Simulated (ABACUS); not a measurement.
SnSeS:

```xyz
3
Lattice="3.7602 0.0000 0.0000 -1.8801 3.2564 0.0000 0.0000 0.0000 6.3640" Properties=species:S:1:pos:R:3 pbc="T T T"
Sn    0.0000    2.1710    0.0487
Se    0.0000    0.0000    4.8221
S     1.8801    1.0855    1.4933
```

The cell comes from a database or a generator and needn't be the stable form of this composition.

```yaml
Program: ABACUS 3.10.1
Task: single point
Functional: PBE
Potentials_or_basis: PseudoDojo NC SR 0.4.1 PBE standard
Cutoff: 1184 eV
Density_cutoff: 4735 eV
Basis: plane waves
k_mesh: 8 × 8 × 4
Occupations: fermi-dirac, width 0.05 eV
Spin: no spin polarisation
```

On this cell: pressure 2.2 GPa; largest force 0.290 eV/Å; band gap on the k mesh 0.99 eV, indirect (least direct gap 1.39 eV).

The same run follows on a disturbed copy (atoms moved at random, drawn with an rms of 0.05 Å):

```xyz
3
Lattice="3.7602 0.0000 0.0000 -1.8801 3.2564 0.0000 0.0000 0.0000 6.3640" Properties=species:S:1:pos:R:3 pbc="T T T"
Sn    0.0019    2.1129    0.0318
Se   -0.0024    0.0209    4.8242
S     1.8642    1.0676    1.4944
```

Q: What does the disturbed cell give?

A: The energy moves by +6.0 meV/atom; pressure 2.3 GPa; largest force 0.590 eV/Å; band gap on the k mesh 0.93 eV, indirect (least direct gap 1.37 eV).

Forces in eV/Å, atoms in the order of the input:
```
Sn  -0.063  0.397  0.362
Se   0.001 -0.324 -0.493
S    0.062 -0.073  0.132
```

Stress tensor (GPa, compression positive):
```
1.93 0.00 0.17
0.00 2.51 0.78
0.17 0.78 2.58
```

Caveats: spin-orbit coupling is left out, which moves the levels of the heavy elements; this functional lacks dispersion, which binds the layers, so the pressure and a relaxed spacing across them are unreliable (some runs).

A k mesh can miss the band edges.

Of two timed runs behind this (PBE single point; inputs of 3 atoms), the shorter took 17 s of wall time and the longer 64 s, on 4 MPI ranks of Intel Xeon 6975P-C (Granite Rapids). Launch command: `OMP_NUM_THREADS=1 mpirun -np 4 abacus > log`. The hosts were shared with other jobs.
